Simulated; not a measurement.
**CaCu₂Si₂: settings compared**

Launch command:

```bash
dft run input.yaml --threads 1 --pin off --max-ram 2560MiB --backend cpu --events-out ev --progress --plain --runs-dir out
```

input.yaml:

```yaml
crystal:
  lattice:
    - [0.0, 4.085298, 0.0]
    - [4.085298, 0.0, 0.0]
    - [2.042649, 2.042649, -5.056062]
  atoms:
    - { symbol: Si, position: [0.384, 0.384, 0.232] }
    - { symbol: Si, position: [0.616, 0.616, 0.768] }
    - { symbol: Ca, position: [0.0, 0.0, 0.0] }
    - { symbol: Cu, position: [0.75, 0.25, 0.5] }
    - { symbol: Cu, position: [0.25, 0.75, 0.5] }
  symmetry: { tolerance: 0.0003 }
kpoints:
  mp_grid: { grid: [5, 5, 5], shift: [0, 0, 0] }
magnetization:
  spin_polarized: false
scf:
  occupations: { method: fermi_dirac }
hamiltonian:
  pseudopotentials: { kind: paw }
  xc: pbe
basis:
  ecutwfc: 420
output:
  forces: true
  stress: true
  eigenvalues: true
  write_density: true
  write_potential: true
  elf: true
  volumetric_format: npy
```

Origin of the cell: a database entry, scaled a little.

The smearing width isn't typed, so it takes its default of 0.1 eV.

Output of this run (shortened):

```
SCF iter   1: F=—  HF=-16340.844578 eV  Δρ=1.88e-3  dr2=4.17e-3  defer=1
SCF iter   2: F=—  HF=-16340.844968 eV  Δρ=7.92e-4  dr2=4.09e-4  defer=1
SCF iter   3: F=—  HF=-16340.844924 eV  Δρ=3.84e-4  dr2=2.37e-4  defer=1
SCF iter   4: F=—  HF=-16340.844921 eV  Δρ=1.36e-4  dr2=3.36e-5  defer=1
SCF iter   5: F=—  HF=-16340.844909 eV  Δρ=4.61e-5  dr2=1.15e-6  defer=1
SCF iter   6: F=-16340.844910 eV  HF=-16340.844910 eV  Δρ=8.96e-6  dr2=7.54e-8
SCF 1 converged in 6 iterations: F = -16340.844910 eV  dr2 = 7.54e-8
SCF converged after 6 iterations
Free energy (F): -16340.844910 eV
Harris-Foulkes:  -16340.844910 eV  (|F-HF|=3.40e-8)
Internal energy: -16340.795243 eV  (E = F + TS)
E sigma→0 (E₀):  -16340.820076 eV
Entropy (-TS):   -0.049666 eV (-9.933 meV/atom)
Fermi energy:    10.411144 eV
--- Per-component energies (eV) ---
  E_band       = -1036.940845
  E_kinetic    = 958.094101
  E_local      = -12143.004163  (includes V_loc(G=0)·N_el)
  E_nonlocal   = 889.636730
  E_hartree    = 5361.238517
  E_xc         = -427.803207
  E_vxc        = -497.321296  (∫ρ·V_xc dr)
  E_paw        = -5205.995360  (= ΣΔE_a)
  E_vpaw       = -966.845348  (= ΣTr[D̂ρ^β])
  E_aug_tail   = 0.000493  (compensation charges beyond the density's cutoff)
  E_ewald      = -5772.962354
  E_smearing   = -0.049666  (= −TS)
  Σ components = -16340.844910   (vs F -16340.844910, Δ=0.00e0)
--- Forces (eV/Å), atoms counted from 1 ---
  atom   1  Si     0.000000     0.000000    -0.491731
  atom   2  Si     0.000000     0.000000     0.491731
  atom   3  Ca    -0.000000    -0.000000     0.000000
  atom   4  Cu     0.000000     0.000000     0.000000
  atom   5  Cu     0.000000     0.000000    -0.000000
  max |Σ_I F_I| component: 9.71e-17 eV/Å
--- Stress (GPa, compression-positive) ---
       -2.686262       0.000000       0.000000
        0.000000      -2.686262       0.000000
        0.000000       0.000000      -3.026663
  P = ⅓ Tr σ = -2.7997 GPa (-27.997 kbar)
```

The same input was run again with these changes:

1. `scf.algorithm` default → density_mixing; `magnetization` { spin_polarized: false } → { spin_polarized: true } (starts: random); typed moments: Si1 0.5, Si2 0.5, Ca3 -2, Cu4 -0.5, Cu5 0.5
2. `scf.lower_state_search` default → standard; `scf.algorithm` default → density_mixing
3. `scf.occupations.width` default → 0.05

| run | end | SCF iterations | P (GPa) | max force component (eV/Å) | moment (μB) | ΔE(σ→0) (meV/atom) |
| --- | --- | --- | --- | --- | --- | --- |
| base | converged | 6 | -2.80 | 0.492 | – | 0 |
| 1 | converged | 17 | -2.80 | 0.492 | 0.00 | 0.00 |
| 2 | converged | 6 | -2.80 | 0.492 | – | 0.00 |
| 3 | converged | 7 | -2.88 | 0.516 | – | -0.12 |

Energies are compared only where functional, datasets, charge and starting cell are the same.

Caveats of the base run: no moments, though an odd count or open d shells may carry them; the k mesh is coarse if the cell is a metal.

Run 1: a starting moment was lost.

The base run took 4.1 s on 1 thread of Arm Neoverse V2, with other jobs on the host, peak memory 0.36 GiB, from the program's own first density.
